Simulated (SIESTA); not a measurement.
Sb:

```
CELL_PARAMETERS angstrom
-1.87134 1.87134 1.87134
1.87134 -1.87134 1.87134
1.87134 1.87134 -1.87134
ATOMIC_POSITIONS crystal
Sb 0.00000 0.00000 0.00000
```

This isn't the form of Sb at room conditions, which is rhombohedral.

* Program: SIESTA 5.4.2
* Task: relaxation of cell and atoms
* Functional: PBE
* Potentials or basis: PseudoDojo 0.4 standard (PBE files)
* Basis: SZ (energy shift 0.003 Ry)
* Grid cutoff: 500 Ry
* Energy shift: 0.003 Ry
* k mesh: 10 × 10 × 10
* Occupations: fermi-dirac, width 0.05 eV
* Spin: no spin polarisation

At the start: pressure 15.7 GPa; volume 26.21 Å³/atom.

Question: Where does the relaxation end?

Answer: Over 6 steps the energy falls by 230.4 meV/atom and the volume is 31.75 Å³/atom (+21.1 %); space group Im-3m (No. 229, to 0.05 Å).

The path:
```
step  energy change (eV)  largest force (eV/Å)  pressure (GPa)  volume (Å³)
   1              0.0000                0.0000           15.68        26.21
   2             -0.0770                0.0000           11.93        27.13
   3             -0.1661                0.0000            6.95        28.65
   4             -0.2178                0.0000            2.71        30.35
   5             -0.2298                0.0000           -0.66        32.11
   6             -0.2304                0.0000           -0.05        31.75
```

Final structure:
```yaml
crystal:
  lattice:
    - [-1.99495, 1.99469, 1.99469]
    - [1.99469, -1.99495, 1.99469]
    - [1.99469, 1.99469, -1.99495]
  atoms:
    - { symbol: Sb, position: [0.00000, 0.00000, 0.00000] }
```

Caveat: the basis has no polarisation orbitals; the volume moved by over 15 %; the basis of atomic orbitals isn't converged, which shifts pressures, moduli and gaps.

Cost: the PBE cell relaxation behind this took 17 s of wall time on one thread of Intel Xeon Platinum 8488C (Sapphire Rapids). Launch command: `siesta < Sb.fdf > Sb.out 2>&1`. The host was shared, so the time is rough.
